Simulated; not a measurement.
**SiS2: the cell at several levels of theory**

One table from this session's results is given with a row withheld; the runs are named, their logs left out.

Code: an electronic-structure code. PAW datasets, plane waves, zero pressure. Spin-unpolarised throughout; all numbers are computed.

**The structure to begin with**

The symmetry is I-42d (No. 122, tetragonal); a = 5.420 Å, c = 8.718 Å in the conventional setting, 21.34 Å³ an atom. Near Si stand 4 S at 2.13 Å; near S stand 2 Si at 2.13 Å.

Structure file:

```cif
data_structure
_symmetry_space_group_name_H-M 'P 1'
_symmetry_Int_Tables_number 1
_cell_length_a 5.8042
_cell_length_b 5.8042
_cell_length_c 5.8042
_cell_angle_alpha 124.333
_cell_angle_beta 124.333
_cell_angle_gamma 82.645
_cell_volume 128.05
loop_
_atom_site_label
_atom_site_type_symbol
_atom_site_fract_x
_atom_site_fract_y
_atom_site_fract_z
_atom_site_occupancy
Si1 Si 0.00000 0.00000 0.00000 1
Si2 Si 0.75000 0.25000 0.50000 1
S1 S 0.37500 0.35220 0.47720 1
S2 S 0.64780 0.12500 0.02280 1
S3 S 0.87500 0.89780 0.52280 1
S4 S 0.10220 0.62500 0.97720 1
```

The first run:

Contents of input.yaml:

```yaml
crystal:
  lattice:
    - [-2.71, 2.71, 4.359]
    - [2.71, -2.71, 4.359]
    - [2.71, 2.71, -4.359]
  atoms:
    - { symbol: Si, position: [0.0, 0.0, 0.0] }
    - { symbol: Si, position: [0.75, 0.25, 0.5] }
    - { symbol: S, position: [0.375, 0.3522, 0.4772] }
    - { symbol: S, position: [0.6478, 0.125, 0.0228] }
    - { symbol: S, position: [0.875, 0.8978, 0.5228] }
    - { symbol: S, position: [0.1022, 0.625, 0.9772] }
kpoints:
  mp_grid: { grid: [6, 6, 6] }
hamiltonian:
  xc: pbe
scf:
  occupations: { method: fermi_dirac, width: 0.02 }
relax:
  f_tol: 0.005
  cell: {}
output:
  write_density: true
  write_potential: true
  elf: true
  volumetric_format: npy
```

Command:

```sh
dft run input.yaml --threads 2 --pin off --max-ram 29491MiB --backend cpu --events-out ev --progress --plain --runs-dir out
```

Among the steps run: PBE: cell and atoms; Relaxing with r2SCAN; PBEsol: cell and atoms; LDA: cell and atoms.

One of the session's tables, all rows but one given; the rest of the session is left out.

| level | a (Å) | c (Å) | volume (Å³/atom) |
| --- | --- | --- | --- |
| PBE | 5.645 | 8.728 | 23.175 |
| r2SCAN | ? | ? | ? |
| PBEsol | 5.506 | 8.598 | 21.724 |
| LDA | 5.371 | 8.618 | 20.720 |

**Question.** Estimate the row for r2SCAN.

The run gave: a (Å): 5.557; c (Å): 8.691; volume (Å³/atom): 22.365. In the column «a (Å)» it lies between PBEsol (5.506) and PBE (5.645).

From the start to the first minimum the volume moved by +8.6 %. The volume runs from LDA (least) to PBE (most), a spread of 11.9 %, or 3.8 % in length if all axes shared it alike.

Wall-clock times with 6 atoms in the input: PBE relaxation, 22 s; PBEsol relaxation, 23 s; LDA relaxation, 34 s; r2SCAN relaxation, 41 s. They ran on 2 threads of AMD EPYC 7R13 (Zen 3). Each time covers all that its run computed. The hosts were shared, so the times are rough. The program was a development build.
